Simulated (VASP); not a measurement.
BaSn3:

```
Ba Sn
1.0
     7.22790    0.00000    0.00000
    -3.61395    6.25955    0.00000
     0.00000    0.00000    5.46900
Ba Sn
2 6
Cartesian
  0.0000 4.1730 1.3673
  3.6140 2.0865 4.1018
  2.0886 5.3789 4.1018
  3.6139 4.4982 1.3673
  -2.0886 5.3789 4.1018
  1.5254 0.8807 1.3673
  0.0000 1.7614 4.1018
  5.7025 0.8807 1.3673
```

- Program: VASP 6.6.1
- Task: relaxation of cell and atoms
- Functional: LDA
- Potentials or basis: VASP PAW LDA potentials, release 64 (Ba_sv, Sn_d)
- Cutoff: 600 eV
- k mesh: 6 × 6 × 7
- Occupations: methfessel-paxton, width 0.1 eV
- Spin: no spin polarisation

At the start: pressure -1.5 GPa; volume 30.93 Å³/atom.

Task: Where does the relaxation end?

Result: Over 13 steps the energy falls by 6.9 meV/atom and the volume is 29.72 Å³/atom (-3.9 %); space group P6_3/mmc (No. 194, to 0.05 Å).

The path:
```tsv
step	energy change (eV)	largest force (eV/Å)	pressure (GPa)	volume (Å³)
1	0.0000	0.0211	-1.45	247.44
2	-0.0405	0.1939	0.45	237.51
3	-0.0423	0.1639	0.09	239.14
4	-0.0511	0.0974	0.08	238.67
5	-0.0543	0.0182	0.04	238.18
6	-0.0543	0.0299	0.03	238.25
7	-0.0543	0.0265	0.03	238.23
8	-0.0547	0.0130	-0.07	238.47
9	-0.0547	0.0072	-0.08	238.54
10	-0.0549	0.0085	-0.03	238.02
11	-0.0549	0.0085	0.05	237.83
12	-0.0549	0.0102	-0.01	237.95
13	-0.0549	0.0015	0.04	237.79
```

Final structure:
```xyz
8
Lattice="7.1705 0.0000 0.0000 -3.5852 6.2098 0.0000 0.0000 0.0000 5.3404" Properties=species:S:1:pos:R:3 pbc="T T T"
Ba    0.0000    4.1399    1.3351
Ba    3.5852    2.0699    4.0053
Sn    2.0542    5.3259    4.0053
Sn    3.5852    4.4419    1.3351
Sn   -2.0542    5.3259    4.0053
Sn    1.5310    0.8840    1.3351
Sn    0.0000    1.7679    4.0053
Sn    5.6394    0.8840    1.3351
```

Cost: the LDA cell relaxation behind this (8 atoms in its input) took 25 min of wall time on 2 MPI ranks of Intel Xeon Platinum 8559C (Emerald Rapids). The command was `mpirun -np 2 vasp_std > vasp.out`. The host was shared, so the time is rough.
